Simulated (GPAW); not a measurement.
Runs of GPAW 26.7.0 on Ru. The structure is hexagonal, space group P6_3/mmc (No. 194). Conventional cell: a = 2.706 Å, b = 2.706 Å, c = 4.282 Å, α = 90.00°, β = 90.00°, γ = 120.00°. Ru (site symmetry -6m2) is surrounded by 12 Ru at 2.65 to 2.71 Å. 

```tsv
task	level	spin	cell	band path	band points	spin axis theta (degrees)	spin axis phi (degrees)	optimizer	pressure (GPa)	V0 of scaled cells (Å³/atom)	B0 (GPa)
band structure	r2SCAN	SOC, no magnetisation	as given	GMKGALHA,LM,KH	60	90	0	-	-0.8	-	-
equation of state	BEEF-vdW	off	as given	-	-	-	-	-	-	(a)	287
relaxation of cell and atoms	r2SCAN+D4	off	relaxed	-	-	-	-	BFGS	0.0	-	-
equation of state	optB88-vdW	off	as given	-	-	-	-	-	-	(b)	293
```

Alike in all rows: potentials or basis GPAW PAW data sets (gpaw-data 1.2.1), pw; k mesh 8 × 8 × 5; cutoff (eV) 600; smearing fermi-dirac 0.05 eV.

Estimate the missing entries.

(a) 14.03; (b) 14.01.

Caveats: the PAW data sets were made with another functional, which shifts forces and pressure a little; the cell was scaled at fixed shape and fractional positions, which overstates the stiffness of a crystal with free parameters, most of all of layers and chains (some runs); spin-orbit coupling was added after a scalar SCF, so levels and gaps hold it while energy, forces, pressure and moments don't (some runs); the real-space grid changes only in steps as the cell moves (some runs); pairwise dispersion overbinds metals, which lowers pressure and volume (some runs).

Runs at the PBE level aren't shown here.

Wall times with 2 atoms in the input: r2SCAN band structure, 62 s; optB88-vdW equation of state, 78 s; BEEF-vdW equation of state, 97 s; r2SCAN+D4 cell relaxation, 3.8 min. They ran on one thread of Arm Neoverse V2. This isn't a like-for-like benchmark. The hosts were shared with other jobs, which can slow a run.
